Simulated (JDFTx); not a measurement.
Runs of JDFTx 1.7.0 (patched build) on ZrO2. The structure is cubic, space group Fm-3m (No. 225). Conventional cell: a = 5.090 Å, b = 5.090 Å, c = 5.090 Å, α = 90.00°, β = 90.00°, γ = 90.00°. Zr (site symmetry m-3m) is surrounded by 8 O at 2.20 Å. O (site symmetry -43m) has 4 Zr at 2.20 Å as nearest neighbours. Measurements of this composition are mostly on another form, of space group No. 14.

| task | level | cell | k mesh | further solve for the empty bands | mesh quality | gap on the mesh (eV) | pressure (GPa) |
| --- | --- | --- | --- | --- | --- | --- | --- |
| single point | PBE | as given | 4 × 4 × 4 | yes | coarse | 3.37 | 3.2 |
| single point | PBE | as given | 9 × 9 × 9 | yes | not flagged | 3.42 | 3.2 |
| single point | PBE | atoms moved at random, drawn with an rms of 0.05 Å | 9 × 9 × 9 | yes | not flagged | 3.49 | 4.4 |
| relaxation of cell and atoms | PBE+D3 | relaxed | 9 × 9 × 9 | no | not flagged | (a) | 0.0 |

Alike in all rows: potentials or basis PseudoDojo-SR-PBE-0.5-standard; no spin polarisation; cutoff (eV) 1143; smearing fermi-dirac 0.05 eV.

Task: Fill in the values left out.

Result: (a) 3.41.

Caveats: some runs use coarse meshes; an odd mesh through Γ misses points on the zone boundary, where band edges often lie (some runs).

A k mesh can miss the band edges, and the runs leave out spin-orbit coupling on Zr.

Wall times with 3 atoms in the input: PBE+D3 cell relaxation, 2 min; PBE single point (3 runs), 20 s to 30 min each. They ran on one thread of Arm Neoverse V2 or Intel Xeon Platinum 8259CL (Skylake/Cascade Lake). Launch command: `jdftx -c 1 -i ZrO2.in -o ZrO2.out`. Each time covers all that its run computed. The hosts were shared, so the times are rough.
